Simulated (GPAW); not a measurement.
MnS:

```
Mn S
1.0
     0.00000    2.60450    2.60450
     2.60450    0.00000    2.60450
     2.60450    2.60450    0.00000
Mn S
1 1
Direct
  0.00000 0.00000 0.00000
  0.50000 0.50000 0.50000
```

```yaml
Program: GPAW 26.7.0
Task: relaxation of cell and atoms
Functional: PBEsol
Potentials_or_basis: PAW data sets generated in the run's folder for this functional
Cutoff: 600 eV
Basis: pw
k_mesh: 8 × 8 × 8
Occupations: fermi-dirac, width 0.05 eV
Spin: collinear spin, ferromagnetic start
Starting_moments: "[4.0, 0.0] μB"
```

At the start: pressure -7.2 GPa; volume 17.67 Å³/atom.

Task: How do energy, volume and symmetry change on relaxing?

Result: Over 6 steps the energy falls by 60.6 meV/atom and the volume is 15.02 Å³/atom (-15.0 %); space group Fm-3m (No. 225, to 0.05 Å); moment 4.02 μB per cell.

The path:
```
step  energy change (eV)  largest force (eV/Å)  pressure (GPa)  volume (Å³)
   1              0.0000                0.0000           -7.23        35.33
   2             -0.0246                0.0000           -6.28        34.74
   3             -0.1045                0.0000           -2.75        31.45
   4             -0.1171                0.0000            2.06        29.46
   5             -0.1204                0.0000           -0.79        30.27
   6             -0.1211                0.0000           -0.05        30.04
```

Final structure:
```xyz
2
Lattice="0.0000 2.4673 2.4673 2.4673 0.0000 2.4673 2.4673 2.4673 0.0000" Properties=species:S:1:pos:R:3 pbc="T T T"
Mn    0.0000    0.0000    0.0000
S     2.4673    2.4673    2.4673
```

Caveat: each step starts from the last one's moments, so a moment once lost doesn't come back; the real-space grid changes only in steps as the cell moves; a cell with one magnetic atom can't hold antiferromagnetic order, which such compounds often take.

Time and hardware: the PBEsol cell relaxation behind this (2 atoms in its input) took 2.9 min on one thread of Arm Neoverse V1. The host was shared with other jobs.
